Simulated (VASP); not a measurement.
# GaAs: relaxation of the atoms

GaAs, Imm2 (no. 44), 2 atoms in the cell. OptB88-vdW; PAW potentials As, Ga_d (PBE set).

The cell is changed on purpose: last atom moved by 0.08 Å along z.

What the run is for: geometry.

## Input

INCAR:
```
GGA = BO
LUSE_VDW = T
AGGAC = 0.0
PARAM1 = 0.1833333333
PARAM2 = 0.22
ISMEAR = 0
SIGMA = 0.03
LWAVE = F
LCHARG = F
ISIF = 2
NSW = 120
PREC = Accurate
LASPH = T
LREAL = F
ALGO = Normal
EDIFF = 1E-7
NELM = 120
GGA_COMPAT = F
IBRION = 2
EDIFFG = -0.002
NELMIN = 4
ENCUT = 580
EFERMI = MIDGAP
KPAR = 2
```

KPOINTS:
```
Automatic mesh
0
Gamma
  7 7 7
  0 0 0
```

POSCAR:
```
GaAs
1.0
    0.0000000000      2.8268500000      2.8268500000
    2.8268500000      0.0000000000      2.8268500000
    2.8268500000      2.8268500000      0.0000000000
As Ga
1 1
Direct
    0.7500000000      0.7500000000      0.7500000000
    0.0141500300      0.0141500300     -0.0141500300
```

Commands:
```
cat potpaw_PBE.64/As/POTCAR potpaw_PBE.64/Ga_d/POTCAR > POTCAR
mpirun -np 2 vasp_std > vasp.out
```

## Result

- Ionic steps: 3
- SCF steps in all: 25

Ionic steps:

| Step | Energy (eV) | Largest force (eV/A) | SCF steps |
|---|---|---|---|
| 1 | -3.13839 | 0.7627 | 13 |
| 2 | -3.16878 | 0.0614 | 7 |
| 3 | -3.16897 | 0.0003 | 5 |

VASP 6.6.1 took 143 s on 2 cores (Intel Xeon Platinum 8488C (Sapphire Rapids)), a shared host.
